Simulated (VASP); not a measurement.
A calculation with VASP 6.6.1 of Sc2InC (native input, structure from a POSCAR):

Contents of INCAR:

```
SYSTEM = Sc2InC
  PREC = Accurate
  ENCUT = 520
  EDIFF = 1E-7
  ISMEAR = 0
  SIGMA = 0.02
  LREAL = .False.
  LASPH = .True.
  NELM = 60
  ALGO = Normal
  ISIF = 2
  LWAVE = .False.
  LCHARG = .False.
  GGA = CA
```

KPOINTS

```
Automatic mesh
0
Gamma
  9 9 2
  0 0 0
```

The input POSCAR:

```
Sc2InC
1.0
    3.3504764831      0.0000000000      0.0000000000
   -1.6752382415      2.9015977491      0.0000000000
    0.0000000000      0.0000000000     15.3284786800
In Sc C
2 4 2
Cartesian
   -0.0000000001      1.9343984995     11.4963590100
    1.6752382417      0.9671992496      3.8321196700
   -0.0000000001      1.9343984995      6.4368811543
   -0.0000000001      1.9343984995      1.2273581857
    1.6752382417      0.9671992496     14.1011204943
    1.6752382417      0.9671992496      8.8915975257
    0.0000000000      0.0000000000      0.0000000000
    0.0000000000      0.0000000000      7.6642393400
```

Potentials or basis: VASP PAW LDA potentials, release 54 (In_d, Sc_sv, C).

Command:

```console
$ cat potpaw_LDA.54/In_d/POTCAR potpaw_LDA.54/Sc_sv/POTCAR potpaw_LDA.54/C/POTCAR > POTCAR
$ mpirun -np 1 vasp_std > vasp.out
```

The cell comes from a database or a generator and needn't be the stable form of this composition.

Problem. Write the same calculation in another form: ASE script, structure typed inline.

Solution. As run:

Contents of run.py:

```python
from ase import Atoms
from ase.calculators.vasp import Vasp
from ase.dft.bandgap import bandgap

atoms = Atoms(
    ['In', 'In', 'Sc', 'Sc', 'Sc', 'Sc', 'C', 'C'],
    cell=[[3.3504764831, 0.0, 0.0], [-1.6752382415, 2.9015977491, 0.0], [0.0, 0.0, 15.32847868]],
    scaled_positions=[[0.3333333333, 0.6666666667, 0.75], [0.6666666667, 0.3333333333, 0.25], [0.3333333333, 0.6666666667, 0.41992955], [0.3333333333, 0.6666666667, 0.08007045], [0.6666666667, 0.3333333333, 0.91992955], [0.6666666667, 0.3333333333, 0.58007045], [0.0, 0.0, 0.0], [0.0, 0.0, 0.5]],
    pbc=True,
)
calc = Vasp(
    directory='calc',
    xc='lda',
    pp='LDA',
    setups='recommended',
    pp_version='54',
    prec='Accurate',
    encut=520,
    ediff=1e-06,
    ismear=0,
    sigma=0.02,
    lreal=False,
    lasph=True,
    nelm=80,
    algo='Normal',
    isif=2,
    lwave=False,
    lcharg=False,
    kpts=[9, 9, 2],
    gamma=True,
)
atoms.calc = calc

print('energy (eV):', atoms.get_potential_energy())
print('free energy (eV):', atoms.get_potential_energy(force_consistent=True))
print('forces (eV/A):')
print(atoms.get_forces())
print('stress (eV/A^3, Voigt):', atoms.get_stress())
print('Fermi level (eV):', calc.get_fermi_level())
gap, top, bottom = bandgap(calc)
print('band gap (eV):', gap, 'from (spin, k, band)', top, 'to', bottom)
```

Potentials or basis: VASP PAW LDA potentials, release 54 (In_d, Sc_sv, C).

Command:

```sh
$ python run.py
```

Both were run:

|  | native input, structure from a POSCAR | ASE script, structure typed inline |
| --- | --- | --- |
| Pressure | -5.7 GPa | -5.7 GPa |
| Largest force | 0.274 eV/Å | 0.274 eV/Å |
| Band gap on the k mesh | none (metal or under the smearing width) | none (metal or under the smearing width) |

Keys that steer only the numerical path or the files written may differ.

Timing: of two timed runs behind this (LDA single point; inputs of 8 atoms), the shorter needed 2.1 min of wall time and the longer 2.2 min, on one MPI rank of Intel Xeon 6975P-C (Granite Rapids). The hosts were shared, so the times are rough.
